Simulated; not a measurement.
Runs of the program on LaTe2. Symmetry: P4/nmm, No. 129, tetragonal system. The conventional cell has a = 4.556 Å, b = 4.556 Å, c = 9.176 Å, α = 90.00°, β = 90.00°, γ = 90.00°. Around La (site symmetry 4mm) lie 9 Te at 3.32 to 3.40 Å. Te (site symmetry 4mm) is surrounded by 5 La at 3.32 to 3.33 Å. Around Te (site symmetry -4m2) lie 4 Te at 3.22 Å and 4 La at 3.40 Å.

| task | level | cell | smearing | points for each segment of the path | gap on the mesh (eV) | pressure (GPa) | relaxed volume (Å³/atom) | largest force (eV/Å) |
| --- | --- | --- | --- | --- | --- | --- | --- | --- |
| relaxation of cell and atoms | RPBE+D3(BJ) | relaxed | fermi-dirac 0.05 eV | - | - | 0.0 | (c) | - |
| relaxation of cell and atoms | BLYP+D4 | relaxed | fermi-dirac 0.05 eV | - | - | 0.0 | 32.10 | - |
| relaxation of cell and atoms | BLYP+D3(BJ) | relaxed | fermi-dirac 0.05 eV | - | - | 0.0 | 31.25 | 0.01 |
| band structure | BLYP | as given | fermi-dirac 0.05 eV | 14 | none | 4.9 | - | 0.22 |
| relaxation of cell and atoms | revPBE+D4 | relaxed | fermi-dirac 0.05 eV | - | none | 0.0 | (a) | - |
| band structure | revPBE | as given | fermi-dirac 0.05 eV | 14 | none | (b) | - | 0.15 |
| single point | PBE | as given | gaussian 0.012 eV | - | none | 0.9 | - | 0.14 |
| single point | PBE | as given | gaussian 0.015 eV | - | none | 0.9 | - | 0.14 |

Alike in all rows: potentials or basis built-in PAW; no spin polarisation; k mesh 6 × 6 × 3; cutoff (eV) 420.

Q: Estimate the missing entries.

A: (a) 30.91; (b) 2.0; (c) 23.59.

Caveats: the PAW data sets come from PBE, with cores solved anew for the run's functional, which leaves a small shift of forces and pressure (some runs); the plane-wave basis is chosen anew once the cell has moved, so the energies of steps on either side of that aren't comparable (some runs); spin-orbit coupling is left out, which moves the levels of the heavy elements (some runs); the volume moved by over 15 % (some runs); the volume moved by -26 % from the deposited cell, more than functionals usually miss (some runs); pairwise dispersion overbinds metals, which lowers pressure and volume (some runs).

A k mesh can miss the band edges, and the runs leave out spin-orbit coupling on La, Te.

A gap of «none» marks a metal or a gap under the smearing width.

Wall times with 6 atoms in the input: PBE single point (2 runs), 3.7 to 8.1 s each; BLYP+D4 cell relaxation, 14 s; BLYP+D3(BJ) cell relaxation, 15 s; revPBE+D4 cell relaxation, 17 s; RPBE+D3(BJ) cell relaxation, 22 s; BLYP band structure, 24 s; revPBE band structure, 35 s. They ran on 2 threads of Intel Xeon 6975P-C (Granite Rapids) or Intel Xeon Platinum 8259CL (Skylake/Cascade Lake). Launch command: `dft run input.yaml --threads 2 --pin off --max-ram 5632MiB --backend cpu --events-out ev --progress --plain --runs-dir out`. The times give a sense of scale, and aren't a controlled comparison. The hosts were shared, and the program was a development build.
